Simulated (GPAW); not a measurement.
Crystal: Ru.

```
Ru
1.0
     2.70580    0.00000    0.00000
    -1.35290    2.34329    0.00000
     0.00000    0.00000    4.28190
Ru
2
Direct
  0.66667 0.33333 0.75000
  0.33333 0.66667 0.25000
```

* Program: GPAW 26.7.0
* Task: relaxation of cell and atoms
* Functional: PBEsol
* Potentials or basis: PAW data sets generated in the run's folder for this functional
* Cutoff: 600 eV
* Basis: pw
* k mesh: 8 × 8 × 5
* Occupations: fermi-dirac, width 0.05 eV
* Spin: no spin polarisation

At the start: pressure -7.5 GPa; volume 13.57 Å³/atom.

Task: Where does the relaxation end?

Result: Over 3 steps the energy falls by 6.7 meV/atom and the volume is 13.26 Å³/atom (-2.3 %); space group P6_3/mmc (No. 194, to 0.05 Å).

The path:
| step | energy change (eV) | largest force (eV/Å) | pressure (GPa) | volume (Å³) |
| --- | --- | --- | --- | --- |
| 1 | 0.0000 | 0.0000 | -7.46 | 27.15 |
| 2 | -0.0115 | 0.0000 | -3.13 | 26.78 |
| 3 | -0.0135 | 0.0000 | 0.11 | 26.53 |

Final structure:
```
Ru
1.0
     2.68617    0.00000    0.00000
    -1.34308    2.32629    0.00000
     0.00000    0.00000    4.24552
Ru
2
Direct
  0.66667 0.33333 0.75000
  0.33333 0.66667 0.25000
```

Caveat: the real-space grid changes only in steps as the cell moves.

Cost: the PBEsol cell relaxation behind this (2 atoms in its input) took 45 s (wall time) on one thread of Arm Neoverse V2. The host was shared with other jobs, which can slow a run.
